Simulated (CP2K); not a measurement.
The system is TiPd.

```
CELL_PARAMETERS angstrom
3.18000 0.00000 0.00000
0.00000 3.18000 0.00000
0.00000 0.00000 3.18000
ATOMIC_POSITIONS crystal
Pd 0.00000 0.00000 0.00000
Ti 0.50000 0.50000 0.50000
```

```yaml
Program: CP2K 2026.2
Task: single point
Functional: PBE
Potentials_or_basis: POTENTIAL_UZH Pd GTH-PBE-q18, Ti GTH-PBE-q12; TZVP-MOLOPT-PBE-GTH basis
Density_cutoff: 6803 eV
k_mesh: 8 × 8 × 8
Occupations: fermi-dirac, width 0.05 eV
Spin: no spin polarisation
```

On this cell: pressure 0.3 GPa; largest force zero by symmetry; band gap on the k mesh none (metal or under the smearing width).

The same run follows on a disturbed copy (atoms moved at random, drawn with an rms of 0.05 Å):

```xyz
2
Lattice="3.1800 0.0000 0.0000 0.0000 3.1800 0.0000 0.0000 0.0000 3.1800" Properties=species:S:1:pos:R:3 pbc="T T T"
Pd   -0.0397    0.0110    0.0073
Ti    1.6259    1.5895    1.5929
```

Question: What changes?

Answer: The energy (extrapolated to zero smearing) moves by +4.8 meV/atom; pressure 0.6 GPa; largest force 0.241 eV/Å; band gap on the k mesh none (metal or under the smearing width).

Forces on the atoms (eV/Å):
```
Pd   0.238 -0.038 -0.015
Ti  -0.238  0.037  0.013
```

Stress tensor (GPa, compression positive):
```
 0.44 -0.03 -0.01
-0.03  0.62  0.00
-0.01  0.00  0.62
```

Caveats: the basis of atomic orbitals isn't converged, which shifts pressures, moduli and gaps.

Time and hardware: of two timed runs behind this (PBE single point; inputs of 2 atoms), the shorter took 89 s of wall time and the longer 2.3 min, on one thread of Arm Neoverse V1. Launch command: `OMP_NUM_THREADS=1 cp2k.psmp -i tipd_scf.inp -o tipd_scf.out`. The hosts were shared, so the times are rough.
